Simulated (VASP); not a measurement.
CSO:

```
C S O
1.0
     3.06157    1.76760    1.96220
    -3.06157    1.76760    1.96220
     0.00000   -3.53520    1.96220
C S O
1 1 1
Direct
  0.79866 0.79866 0.79866
  0.53046 0.53046 0.53046
  0.00107 0.00107 0.00107
```

The cell comes from a database or a generator and needn't be the stable form of this composition.

The cell isn't the ideal one: a relaxed cell with its volume scaled by 1.04.

| Item | Value |
| --- | --- |
| Program | VASP 6.6.1 |
| Task | relaxation of shape and atoms at fixed volume |
| Functional | rev-vdW-DF2 |
| Potentials or basis | VASP PAW PBE potentials, release 64 (C, S, O) |
| Cutoff | 600 eV |
| k mesh | 9 × 9 × 7 |
| Occupations | gaussian, width 0.03 eV |
| Spin | no spin polarisation |

At the start: pressure -2.9 GPa; volume 21.24 Å³/atom.

Question: Where does the relaxation end?

Answer: Over 10 steps the energy falls by 7.1 meV/atom; space group R3m (No. 160, to 0.05 Å).

The path:
```csv
step,energy change (eV),largest force (eV/Å),pressure (GPa)
1,0.0000,1.4671,-2.93
2,0.9681,17.1624,19.78
3,-0.0193,0.4691,-0.70
4,-0.0194,0.5406,-0.56
5,-0.0194,0.5714,-0.50
6,0.0211,2.8458,1.18
7,-0.0213,0.0135,-0.25
8,-0.0213,0.0178,-0.24
9,-0.0213,0.0781,-0.11
10,-0.0213,0.0028,-0.22
```

Final structure:
```xyz
3
Lattice="3.0716 1.7734 1.9493 -3.0716 1.7734 1.9493 0.0000 -3.5468 1.9493" Properties=species:S:1:pos:R:3 pbc="T T T"
C     0.0000    0.0000    4.6700
S     0.0000    0.0000    3.1112
O     0.0000    0.0000    5.8459
```

Caveat: the standard files for N, O and F lose accuracy on very short bonds; the PAW data sets were made with another functional, which shifts forces and pressure a little.

Run time: the rev-vdW-DF2 relaxation behind this (3 atoms in its input) took 5.5 min of wall time on one MPI rank of AMD EPYC 9R45 (Zen 5). Launch command: `mpirun -np 1 vasp_std > vasp.out`. The host was shared, so the time is rough.
